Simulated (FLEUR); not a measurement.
# BiO (R3m) in FLEUR: notebook

The runs below take BiO through band structure, equation of state, with LDA.

Program: FLEUR MaX-R8.1 (later development tree). These are calculated values, not measurements. Logs are shortened: lines on timing, memory, paths and dates and some standing lists are left out, and cuts for length are marked.

## (1) The crystal as given

It takes space group R3m (No. 160, trigonal). Conventional cell: a = 4.000 Å, b = 4.000 Å, c = 9.367 Å, α = 90.00°, β = 90.00°, γ = 120.00°. Bi (site symmetry 3m) is surrounded by 4 O at 2.41 to 2.44 Å. O (site symmetry 3m) is surrounded by 4 Bi at 2.41 to 2.44 Å.

The cell comes from a database or a generator and needn't be the stable form of this composition.

## (2) Band structure, LDA

File inp.xml:

```xml
<?xml version="1.0" encoding="UTF-8" standalone="no"?>
<fleurInput fleurInputVersion="0.39">
   <comment>
      BiO                                                                                                 
   </comment>
   <calculationSetup>
      <cutoffs Kmax="4.34" Gmax="13.4" GmaxXC="13.4" numbands="0"/>
      <scfLoop itmax="60" minDistance="0.00001" maxIterBroyd="15" imix="Anderson" alpha="0.05" precondParam="0.0" spinf="2.0" sdNocoIR="T"/>
      <coreElectrons ctail="T" frcor="F" kcrel="0" coretail_lmax="0"/>
      <xcFunctional name="vwn" relativisticCorrections="F"/>
      <magnetism jspins="1"/>
      <soc l_soc="F" theta="0.0" phi="0.0" spav="F"/>
      <expertModes spex="0" secvar="F"/>
      <geometryOptimization l_f="F" forcealpha="1.0" forcemix="BFGS" epsdisp="0.00001" epsforce="0.00001"/>
      <ldaU l_linMix="F" mixParam="0.05" spinf="1.0"/>
   </calculationSetup>
   <cell>
      <bzIntegration valenceElectrons="27.0" mode="hist" fermiSmearingEnergy="0.00183747">
         <kPointListSelection listName="default-1"/>
         <!-- k-points included here -->
         <xi:include xmlns:xi="http://www.w3.org/2001/XInclude" href="kpts.xml"> </xi:include>
      </bzIntegration>
      <!-- symmetry operations included here -->
      <xi:include xmlns:xi="http://www.w3.org/2001/XInclude" href="sym.xml"> </xi:include>
      <bulkLattice scale="1.0">
         <bravaisMatrix>
[... 29 lines left out ...]
            <stateOccupation state="(2p1/2)" spinUp="0.666667" spinDown="0.666667"/>
            <stateOccupation state="(2p3/2)" spinUp="1.333333" spinDown="1.333333"/>
         </electronConfig>
         <energyParameters s="2" p="2" d="3" f="4"/>
         <lo type="SCLO" l="0" n="2" eDeriv="2"/>
         <lo type="SCLO" l="1" n="2" eDeriv="2"/>
         <lo type="SCLO" l="2" n="3" eDeriv="2"/>
      </species>
   </atomSpecies>
   <atomGroups>
      <atomGroup species="Bismuth (Bi)">
         <relPos label="                   1">.0072720000 .0072720000 .0072720000</relPos>
         <force calculate="T" relaxXYZ="TTT"/>
      </atomGroup>
      <atomGroup species="Oxygen (O)">
         <relPos label="                   2">.2677280000 .2677280000 .2677280000</relPos>
         <force calculate="T" relaxXYZ="TTT"/>
      </atomGroup>
   </atomGroups>
   <output dos="F" band="F" slice="F">
      <checks vchk="F" cdinf="F"/>
      <bandDOS minEnergy="-.5*Htr" maxEnergy="0.5*Htr" sigma="0.015" storeEVData="T"/>
      <vacuumDOS vacdos="F" integ="F" star="F" nstars="0" locx1="0.0" locy1="0.0" locx2="0.0" locy2="0.0" nstm="0" tworkf="0.0"/>
      <unfoldingBand unfoldBand="F" supercellX="1" supercellY="1" supercellZ="1"/>
      <plotting iplot="0" polar="F">
         <plot TwoD="T" vec1="  1.0  0.0  0.0" vec2="  0.0  1.0  0.0" vec3="  0.0  0.0  1.0" zero="  0.0  0.0  0.0" file="plot"/>
      </plotting>
      <chargeDensitySlicing numkpt="0" minEigenval="0.0" maxEigenval="0.0" nnne="0" pallst="F"/>
      <specialOutput eonly="F"/>
      <moessbauerParams electricFieldGradient="T" isomerShift="T" coreHyperfine="T" valenceHyperfine="T"/>
      <magneticCircularDichroism mcd="F" energyLo="-10.0" energyUp="0.0"/>
   </output>
  <!-- We include the file relax.xml here to enable relaxations (see documentation) -->
  <xi:include xmlns:xi="http://www.w3.org/2001/XInclude" href="relax.xml"> <xi:fallback/> </xi:include>
</fleurInput>
```

File crystal.txt:

```
BiO
&input cartesian=F /
1.9998985427  1.1546419620  3.1223286876
-1.9998985427  1.1546419620  3.1223286876
0.0000000000  -2.3092839240  3.1223286876
1.8897261246
1.0 1.0 1.0

2
83 0.0072720000  0.0072720000  0.0072720000
8 0.2677280000  0.2677280000  0.2677280000

&kpt div1=8 div2=8 div3=8 gamma=T /
```

File inp.xml (bands):

```
<?xml version="1.0" encoding="UTF-8" standalone="no"?>
<fleurInput fleurInputVersion="0.39">
   <comment>
      BiO                                                                                                 
   </comment>
   <calculationSetup>
      <cutoffs Kmax="4.34" Gmax="13.4" GmaxXC="13.4" numbands="0"/>
      <scfLoop itmax="60" minDistance="0.00001" maxIterBroyd="15" imix="Anderson" alpha="0.05" precondParam="0.0" spinf="2.0" sdNocoIR="T"/>
      <coreElectrons ctail="T" frcor="F" kcrel="0" coretail_lmax="0"/>
      <xcFunctional name="vwn" relativisticCorrections="F"/>
      <magnetism jspins="1"/>
      <soc l_soc="F" theta="0.0" phi="0.0" spav="F"/>
      <expertModes spex="0" secvar="F"/>
      <geometryOptimization l_f="F" forcealpha="1.0" forcemix="BFGS" epsdisp="0.00001" epsforce="0.00001"/>
      <ldaU l_linMix="F" mixParam="0.05" spinf="1.0"/>
   </calculationSetup>
   <cell>
      <bzIntegration valenceElectrons="27.0" mode="hist" fermiSmearingEnergy="0.00183747">
         <kPointListSelection listName="path-1"/>
         <!-- k-points included here -->
         <xi:include xmlns:xi="http://www.w3.org/2001/XInclude" href="kpts.xml"> </xi:include>
      </bzIntegration>
      <!-- symmetry operations included here -->
      <xi:include xmlns:xi="http://www.w3.org/2001/XInclude" href="sym.xml"> </xi:include>
      <bulkLattice scale="1.0">
         <bravaisMatrix>
[... 29 lines left out ...]
            <stateOccupation state="(2p1/2)" spinUp="0.666667" spinDown="0.666667"/>
            <stateOccupation state="(2p3/2)" spinUp="1.333333" spinDown="1.333333"/>
         </electronConfig>
         <energyParameters s="2" p="2" d="3" f="4"/>
         <lo type="SCLO" l="0" n="2" eDeriv="2"/>
         <lo type="SCLO" l="1" n="2" eDeriv="2"/>
         <lo type="SCLO" l="2" n="3" eDeriv="2"/>
      </species>
   </atomSpecies>
   <atomGroups>
      <atomGroup species="Bismuth (Bi)">
         <relPos label="                   1">.0072720000 .0072720000 .0072720000</relPos>
         <force calculate="T" relaxXYZ="TTT"/>
      </atomGroup>
      <atomGroup species="Oxygen (O)">
         <relPos label="                   2">.2677280000 .2677280000 .2677280000</relPos>
         <force calculate="T" relaxXYZ="TTT"/>
      </atomGroup>
   </atomGroups>
   <output dos="F" band="T" slice="F">
      <checks vchk="F" cdinf="F"/>
      <bandDOS minEnergy="-.5*Htr" maxEnergy="0.5*Htr" sigma="0.015" storeEVData="T"/>
      <vacuumDOS vacdos="F" integ="F" star="F" nstars="0" locx1="0.0" locy1="0.0" locx2="0.0" locy2="0.0" nstm="0" tworkf="0.0"/>
      <unfoldingBand unfoldBand="F" supercellX="1" supercellY="1" supercellZ="1"/>
      <plotting iplot="0" polar="F">
         <plot TwoD="T" vec1="  1.0  0.0  0.0" vec2="  0.0  1.0  0.0" vec3="  0.0  0.0  1.0" zero="  0.0  0.0  0.0" file="plot"/>
      </plotting>
      <chargeDensitySlicing numkpt="0" minEigenval="0.0" maxEigenval="0.0" nnne="0" pallst="F"/>
      <specialOutput eonly="F"/>
      <moessbauerParams electricFieldGradient="T" isomerShift="T" coreHyperfine="T" valenceHyperfine="T"/>
      <magneticCircularDichroism mcd="F" energyLo="-10.0" energyUp="0.0"/>
   </output>
  <!-- We include the file relax.xml here to enable relaxations (see documentation) -->
  <xi:include xmlns:xi="http://www.w3.org/2001/XInclude" href="relax.xml"> <xi:fallback/> </xi:include>
</fleurInput>
```

Potentials or basis: all-electron, FLAPW.

Run with:

```
inpgen -f crystal.txt -profile fastHighL
# inp.xml edited to the form shown
fleur_MPI
fleur_MPI   # second run, on inp.xml (bands)
```

Standard output:

```text
Welcome to FLEUR        (www.flapw.de)
      MaX-Release 8.1          (www.max-centre.eu)

 ========== k-point set info ==========
 Selected k-point list: default-1
 k-point list type: mesh
 8 x 8 x 8
 Number of k points: 65

 ------------Calculation Setup---------------------------
 Number of MPI-tasks      :            1
 Number of PE/node        :            1
 Number of OMP-threads    :            1
 Most efficient MPI parallelization for:
           1           5          13          65
 Additional eigenvalue parallelization possible
 Number of basis functions:          484
 Approximate size of matrices (H+S) per k-point:         0.007 GB
 --------------------------------------------------------
 Iteration:     1   Distance:      23.30344484 me/bohr^3
 Iteration:     2   Distance:      19.33719422 me/bohr^3
 Iteration:     3   Distance:       8.92707445 me/bohr^3
 Iteration:     4   Distance:      11.16161764 me/bohr^3
 Iteration:     5   Distance:       1.20196118 me/bohr^3
 Iteration:     6   Distance:       1.61892468 me/bohr^3
 Iteration:     7   Distance:       0.62715956 me/bohr^3
 Iteration:     8   Distance:       0.57991504 me/bohr^3
 Iteration:     9   Distance:       0.05424985 me/bohr^3
 Iteration:    10   Distance:       0.02500421 me/bohr^3
 Iteration:    11   Distance:       0.01214369 me/bohr^3
 Iteration:    12   Distance:       0.00071998 me/bohr^3
 Iteration:    13   Distance:       0.00085601 me/bohr^3
 Iteration:    14   Distance:       0.00038654 me/bohr^3
 Iteration:    15   Distance:       0.00003427 me/bohr^3
 Iteration:    16   Distance:       0.00002822 me/bohr^3
 Iteration:    17   Distance:       0.00001417 me/bohr^3
 Iteration:    18   Distance:       0.00000230 me/bohr^3

 ********************************************************************
 Run finished successfully
 Stop message:
   all done
 ********************************************************************
```

Wall time 5.4 min (1 thread of Intel Xeon at 2.50GHz (Skylake/Cascade Lake), shared host); peak memory 0.08 GiB.

Results:

| Item | Value |
| --- | --- |
| Free energy | -588974.6948 eV |
| Band gap along the path | none (metal or under the smearing width) |
| Valence electrons inside the program's atomic spheres | Bi 18.40; O 5.17 (radii Bi 2.55, O 1.66 bohr) |

Levels at the corners of the path, in eV from the Fermi level:
| point | band 10 | band 11 | band 12 | band 13 | band 14 | band 15 | band 16 | band 17 |
| --- | --- | --- | --- | --- | --- | --- | --- | --- |
| Γ | -10.35 | -4.39 | -4.39 | -4.12 | 2.00 | 2.00 | 2.31 | 5.31 |
| L | -11.57 | -4.92 | -4.71 | -4.61 | 0.19 | 2.42 | 2.74 | 6.61 |
| B1 | -11.59 | -6.07 | -5.93 | -2.42 | 0.09 | 0.54 | 2.86 | 6.13 |
| B | -11.59 | -6.07 | -5.93 | -2.42 | 0.09 | 0.54 | 2.86 | 6.13 |
| Z | -11.18 | -5.19 | -4.92 | -4.92 | 0.40 | 2.22 | 2.22 | 6.31 |
| Γ | -10.35 | -4.39 | -4.39 | -4.12 | 2.00 | 2.00 | 2.31 | 5.31 |
| X | -11.64 | -6.34 | -5.26 | -2.57 | -0.93 | 1.78 | 3.01 | 5.37 |
| Q | -11.64 | -6.34 | -5.26 | -2.57 | -0.93 | 1.78 | 3.01 | 5.37 |
| F | -11.63 | -5.78 | -5.50 | -2.78 | -1.98 | 3.12 | 3.13 | 4.48 |
| P1 | -11.53 | -6.21 | -5.50 | -2.90 | -0.58 | 1.56 | 2.94 | 5.63 |
| Z | -11.18 | -5.19 | -4.92 | -4.92 | 0.40 | 2.22 | 2.22 | 6.31 |
| L | -11.57 | -4.92 | -4.71 | -4.61 | 0.19 | 2.42 | 2.74 | 6.61 |
| P | -11.53 | -6.21 | -5.50 | -2.90 | -0.58 | 1.56 | 2.94 | 5.63 |

Core levels (eV from the Fermi level):
```
atom                                                                                                                                                                                                                                                     levels
1 Bi  1s1/2 -90450.5, 2s1/2 -16236.1, 2p1/2 -15602.0, 2p3/2 -13284.1, 3s1/2 -3916.1, 3p1/2 -3629.3, 3p3/2 -3110.4, 4s1/2 -895.7, 3d3/2 -2639.6, 3d5/2 -2529.5, 4p1/2 -771.1, 4p3/2 -643.0, 5s1/2 -154.3, 4d3/2 -440.1, 4d5/2 -416.2, 4f5/2 -152.5, 4f7/2 -147.0
 2 O                                                                                                                                                                                                                                               1s1/2 -503.2
```

Caveat: spin-orbit coupling is left out, which moves the levels of the heavy elements; an odd number of electrons without spin polarisation forces a metal; a magnetic or distorted state may lie lower.

## (3) Equation of state, LDA, 20.33 Å³/atom (volume scaled by 0.94)

Changes to inp.xml since step 2:

```diff
@@ -6,3 +6,3 @@
    <calculationSetup>
-      <cutoffs Kmax="4.34" Gmax="13.4" GmaxXC="13.4" numbands="0"/>
+      <cutoffs Kmax="4.47" Gmax="13.9" GmaxXC="13.9" numbands="0"/>
       <scfLoop itmax="60" minDistance="0.00001" maxIterBroyd="15" imix="Anderson" alpha="0.05" precondParam="0.0" spinf="2.0" sdNocoIR="T"/>
@@ -24,3 +24,3 @@
       <xi:include xmlns:xi="http://www.w3.org/2001/XInclude" href="sym.xml"> </xi:include>
-      <bulkLattice scale="1.0">
+      <bulkLattice scale="0.9795861087">
          <bravaisMatrix>
@@ -34,3 +34,3 @@
       <species name="Bismuth (Bi)" element="Bi" atomicNumber="83">
-         <mtSphere radius="2.55" gridPoints="843" logIncrement="0.016"/>
+         <mtSphere radius="2.48" gridPoints="843" logIncrement="0.016"/>
          <atomicCutoffs lmax="10" lnonsphr="10"/>
@@ -50,3 +50,3 @@
       <species name="Oxygen (O)" element="O" atomicNumber="8">
-         <mtSphere radius="1.66" gridPoints="549" logIncrement="0.019"/>
+         <mtSphere radius="1.61" gridPoints="549" logIncrement="0.019"/>
          <atomicCutoffs lmax="8" lnonsphr="8"/>
```

Potentials or basis: all-electron, FLAPW.

Run with:

```
inpgen -f crystal.txt -profile fastHighL
# inp.xml edited to the form shown
fleur_MPI
```

Wall time 5.6 min (1 thread of Intel Xeon at 2.50GHz (Skylake/Cascade Lake), shared host); peak memory 0.08 GiB.

Results (log left out):

```yaml
Free_energy: -588974.7369 eV
Band_gap_on_the_k_mesh: none (metal or under the smearing width)
Valence_electrons_inside_the_program's_atomic_spheres: Bi 18.26; O 5.07 (radii Bi 2.48, O 1.61 bohr)
```

Caveat: spin-orbit coupling is left out, which moves the levels of the heavy elements; an odd number of electrons without spin polarisation forces a metal; a magnetic or distorted state may lie lower.

## (4) Equation of state, LDA, 20.76 Å³/atom (volume scaled by 0.96)

Changes to inp.xml since step 3:

```diff
@@ -24,3 +24,3 @@
       <xi:include xmlns:xi="http://www.w3.org/2001/XInclude" href="sym.xml"> </xi:include>
-      <bulkLattice scale="0.9795861087">
+      <bulkLattice scale="0.9864848297">
          <bravaisMatrix>
```

Run with:

```
inpgen -f crystal.txt -profile fastHighL
# inp.xml edited to the form shown
fleur_MPI
```

It took 6.3 min on 1 thread of Intel Xeon at 2.50GHz (Skylake/Cascade Lake), shared host; peak memory 0.09 GiB.

Results (log left out):

```
Free energy                                           : -588974.7317 eV
Band gap on the k mesh                                : none (metal or under the smearing width)
Valence electrons inside the program's atomic spheres : Bi 18.24; O 5.06 (radii Bi 2.48, O 1.61 bohr)
```

Caveat: spin-orbit coupling is left out, which moves the levels of the heavy elements; an odd number of electrons without spin polarisation forces a metal; a magnetic or distorted state may lie lower.

## (5) Equation of state, LDA, 21.63 Å³/atom

Changes to inp.xml since step 4:

```diff
@@ -24,3 +24,3 @@
       <xi:include xmlns:xi="http://www.w3.org/2001/XInclude" href="sym.xml"> </xi:include>
-      <bulkLattice scale="0.9864848297">
+      <bulkLattice scale="1.0000000000">
          <bravaisMatrix>
```

Run with:

```
inpgen -f crystal.txt -profile fastHighL
# inp.xml edited to the form shown
fleur_MPI
```

Run time: 6.1 min. Hardware: 1 thread of Intel Xeon at 2.50GHz (Skylake/Cascade Lake), shared host; peak memory 0.09 GiB.

The run converged. Its results:

- Free energy: -588974.6930 eV
- Band gap on the k mesh: none (metal or under the smearing width)
- Valence electrons inside the program's atomic spheres: Bi 18.22; O 5.04 (radii Bi 2.48, O 1.61 bohr)

Caveat: spin-orbit coupling is left out, which moves the levels of the heavy elements; an odd number of electrons without spin polarisation forces a metal; a magnetic or distorted state may lie lower.

## (6) Equation of state, LDA, 22.50 Å³/atom (volume scaled by 1.04)

Changes to inp.xml since step 5:

```diff
@@ -24,3 +24,3 @@
       <xi:include xmlns:xi="http://www.w3.org/2001/XInclude" href="sym.xml"> </xi:include>
-      <bulkLattice scale="1.0000000000">
+      <bulkLattice scale="1.0131594038">
          <bravaisMatrix>
```

Potentials or basis: all-electron, FLAPW.

Run with:

```
inpgen -f crystal.txt -profile fastHighL
# inp.xml edited to the form shown
fleur_MPI
```

It took 7 min on 1 thread of Intel Xeon at 2.50GHz (Skylake/Cascade Lake), shared host; peak memory 0.09 GiB.

Results (log left out):

| Quantity | Value |
| --- | --- |
| Free energy | -588974.6242 eV |
| Band gap on the k mesh | none (metal or under the smearing width) |
| Valence electrons inside the program's atomic spheres | Bi 18.19; O 5.02 (radii Bi 2.48, O 1.61 bohr) |

Caveat: spin-orbit coupling is left out, which moves the levels of the heavy elements; an odd number of electrons without spin polarisation forces a metal; a magnetic or distorted state may lie lower.

## (7) Equation of state, LDA, 22.93 Å³/atom (volume scaled by 1.06)

Changes to inp.xml since step 6:

```diff
@@ -24,3 +24,3 @@
       <xi:include xmlns:xi="http://www.w3.org/2001/XInclude" href="sym.xml"> </xi:include>
-      <bulkLattice scale="1.0131594038">
+      <bulkLattice scale="1.0196128224">
          <bravaisMatrix>
```

Run with:

```
inpgen -f crystal.txt -profile fastHighL
# inp.xml edited to the form shown
fleur_MPI
```

Run time: 6.8 min. Hardware: 1 thread of Intel Xeon at 2.50GHz (Skylake/Cascade Lake), shared host; peak memory 0.09 GiB.

The run converged. Its results:

```
Free energy                                           : -588974.5802 eV
Band gap on the k mesh                                : none (metal or under the smearing width)
Valence electrons inside the program's atomic spheres : Bi 18.19; O 5.01 (radii Bi 2.48, O 1.61 bohr)
```

Caveat: spin-orbit coupling is left out, which moves the levels of the heavy elements; an odd number of electrons without spin polarisation forces a metal; a magnetic or distorted state may lie lower.

## (8) Equation of state, LDA

This step only gathers the single runs of the series.

What came out:

- Equilibrium volume: 20.33 Å³/atom (rough: see the caveat)
- Bulk modulus at fixed shape and positions: 94 GPa (rough)

Energy against volume, from the lowest point:
| volume (Å³/atom) | energy (meV/atom) |
| --- | --- |
| 20.332 | 0.00 |
| 20.765 | 2.61 |
| 21.630 | 21.94 |
| 22.495 | 56.34 |
| 22.928 | 78.37 |

Caveat: the minimum lies near or beyond the end of the volumes run; the cell was scaled at fixed shape and fractional positions, which overstates the stiffness of a crystal with free parameters, most of all of layers and chains; spin-orbit coupling is left out, which moves the levels of the heavy elements.
